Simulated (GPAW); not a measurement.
Input of a GPAW 26.7.0 run:

The input run.py:

```python
from ase import Atoms
from ase.dft.bandgap import bandgap
from ase.io import write
from ase.units import GPa
from gpaw import GPAW, PW

atoms = Atoms(['Ta', 'Se', 'S'],
              cell=[[3.4333277683, 0.0, 0.0],
                    [-1.7166638842, 2.9733490669, 0.0],
                    [0.0, 0.0, 6.39995]],
              scaled_positions=[[0.0, 0.0, 0.010597],
                                [0.6666666667, 0.3333333333, 0.743908],
                                [0.3333333333, 0.6666666667, 0.245495]],
              pbc=True)

calc = GPAW(mode=PW(600),
            xc='MGGA_X_R2SCAN+MGGA_C_R2SCAN',
            kpts={'size': (7, 7, 4), 'gamma': True},
            occupations={'name': 'fermi-dirac', 'width': 0.05},
            nbands=25,
            convergence={'density': 1e-05, 'energy': 1e-05},
            maxiter=150,
            txt='gpaw.txt')
atoms.calc = calc
energy = atoms.get_potential_energy()
forces = atoms.get_forces()
stress = atoms.get_stress()
calc.write('gs.gpw')
write('result.traj', atoms)
print(f'Energy: {energy:.6f} eV')
print('Forces (eV/A):')
print(forces.round(4))
print('Stress (GPa):', (stress / GPa).round(3))
print('Fermi level:', round(calc.get_fermi_level(), 4), 'eV')
print(f'Gap: {bandgap(calc)[0]:.4f} eV, direct: {bandgap(calc, direct=True)[0]:.4f} eV')

path = atoms.cell.bandpath('GMKGALHA,LM,KH', npoints=80, eps=1e-4)
bs_calc = calc.fixed_density(kpts=path, symmetry='off', nbands=40,
                             convergence={'bands': 'CBM+6.0', 'eigenstates': 1e-6}, txt='bands.txt')
bs = bs_calc.band_structure()
bs.write('bs.json')
print(f'Gap on the path: {bandgap(bs_calc)[0]:.4f} eV')
```

Potentials or basis: GPAW PAW data sets (gpaw-data 1.2.1), pw.

Command:

```sh
$ OMP_NUM_THREADS=1 python run.py
```

**Question.** Predict the band gap along the path.

**Answer.** None (metal or under the smearing width).

**Question.** Estimate the largest force.

**Answer.** 0.440 eV/Å.

**Question.** What does it give for the pressure?

**Answer.** -1.6 GPa.

Levels at the corners of the path, in eV from the Fermi level:
```
point  band 8  band 9  band 10  band 11  band 12  band 13  band 14  band 15  band 16  band 17
    Γ   -3.86   -3.86    -1.81    -0.48    -0.48     0.01     0.14     0.14     3.80     3.80
    M   -4.90   -4.48    -3.92    -3.49    -2.01    -0.94     2.34     2.90     4.02     4.57
    K   -5.51   -5.18    -4.00    -3.73    -3.51     1.45     1.73     1.86     3.80     3.80
    Γ   -3.86   -3.86    -1.81    -0.48    -0.48     0.01     0.14     0.14     3.80     3.80
    A   -3.84   -3.84    -3.69    -0.58    -0.57     0.13     0.13     0.81     4.06     4.06
    L   -5.33   -4.47    -4.01    -2.60    -1.81    -1.24     2.34     2.89     4.10     4.42
    H   -5.47   -5.29    -3.92    -3.74    -3.67     1.27     1.27     1.46     4.54     4.81
    A   -3.84   -3.84    -3.69    -0.58    -0.57     0.13     0.13     0.81     4.06     4.06
    L   -5.33   -4.47    -4.01    -2.60    -1.81    -1.24     2.34     2.89     4.10     4.42
    M   -4.90   -4.48    -3.92    -3.49    -2.01    -0.94     2.34     2.90     4.02     4.57
    K   -5.51   -5.18    -4.00    -3.73    -3.51     1.45     1.73     1.86     3.80     3.80
    H   -5.47   -5.29    -3.92    -3.74    -3.67     1.27     1.27     1.46     4.54     4.81
```

Caveat: the PAW data sets were made with another functional, which shifts forces and pressure a little; spin-orbit coupling is left out, which moves the levels of the heavy elements.

Timing: the r2SCAN band structure behind this (3 atoms in its input) needed 2.7 min on one thread of Arm Neoverse V2. The host was shared, so the time is rough.
